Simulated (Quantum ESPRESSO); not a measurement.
AlRh under changes of volume

One of the cells (13.196 Å³/atom); the others are scaled copies at fixed shape and fractional positions:

```
Rh Al
1.0
     2.97732    0.00000    0.00000
     0.00000    2.97732    0.00000
     0.00000    0.00000    2.97732
Rh Al
1 1
Direct
  0.50000 0.50000 0.50000
  0.00000 0.00000 0.00000
```

The cell comes from a database or a generator and needn't be the stable form of this composition.

- Program: Quantum ESPRESSO 7.5
- Functional: r2SCAN
- Potentials or basis: SG15 PBE 1.2
- Cutoff: 1020 eV
- Density cutoff: 4082 eV
- k mesh: 7 × 7 × 7
- Occupations: fermi-dirac, width 0.05 eV
- Spin: no spin polarisation

```csv
volume (Å³/atom),energy over the lowest point (meV/atom),pressure (GPa)
12.404,33.93,14.8
12.668,14.18,9.2
12.932,3.16,4.1
13.196,0.00,-0.4
13.460,?,?
13.724,14.12,-8.1
13.988,30.03,-11.3
```

**Question.** What does the run at 13.460 Å³/atom give?

**Answer.** Energy over the lowest point 3.89 meV/atom; pressure -4.4 GPa.

Worked out: A Birch-Murnaghan fit of order 3 (a polynomial in V^(-2/3)) to the other rows has its minimum at 13.18 Å³/atom with B0 = V·E''(V) = 215 GPa and B' = 4.4. It gives 3.89 meV/atom at 13.460 Å³/atom, against the run's 3.89, and -dE/dV = -4.4 GPa, against -4.4.

Energies are extrapolated to zero smearing.

Caveats: the potentials were made for another functional, which shifts forces and pressure.

Time and hardware: 7 timed runs behind this (r2SCAN single point; inputs of 2 atoms) took 88 to 94 s of wall time each (median 91 s), on 2 MPI ranks of Arm Neoverse V1. Launch command: `OMP_NUM_THREADS=1 mpirun -n 2 pw.x -nk 2 -in pw.in > pw.out`. The hosts were shared with other jobs.
